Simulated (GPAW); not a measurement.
Hf in GPAW: the effect of target pressure

Hf:

```
Hf
1.0
     0.00000    2.22000    2.22000
     2.22000    0.00000    2.22000
     2.22000    2.22000    0.00000
Hf
1
Direct
  0.00000 0.00000 0.00000
```

This isn't the form of Hf at room conditions, which is hcp.

Alike in all runs:

| Quantity | Value |
| --- | --- |
| Program | GPAW 26.7.0 |
| Task | relaxation of cell and atoms |
| Functional | PBEsol |
| Potentials or basis | PAW data sets generated in the run's folder for this functional |
| Cutoff | 600 eV |
| Basis | pw |
| k mesh | 10 × 10 × 10 |
| Occupations | fermi-dirac, width 0.05 eV |
| Spin | no spin polarisation |

Each run relaxes the cell or the atoms first.

```tsv
target pressure	target pressure	relaxed volume (Å³/atom)
0 GPa	-	21.64
2 GPa	2 GPa	?
5 GPa	5 GPa	20.75
10 GPa	10 GPa	20.04
20 GPa	20 GPa	18.83
30 GPa	30 GPa	17.84
```

What does the run with target pressure 2 GPa give?

Relaxed volume 21.27 Å³/atom.

Worked out: In Murnaghan's law V^(-B') rises as a straight line in P. The other rows fit best with B' = 3.1, V0 = 21.64 Å³/atom and B0 = 114 GPa, which gives 21.28 Å³/atom at 2 GPa, against the run's 21.27.

Caveats: the real-space grid changes only in steps as the cell moves; the volume moved by over 15 % at a fixed basis, so the end points are rough (some runs).

Timing: 6 timed runs behind this (PBEsol cell relaxation) took 58 to 77 s of wall time each (median 68 s), on one thread of Intel Xeon Platinum 8175M (Skylake/Cascade Lake). The hosts were shared, so the times are rough.
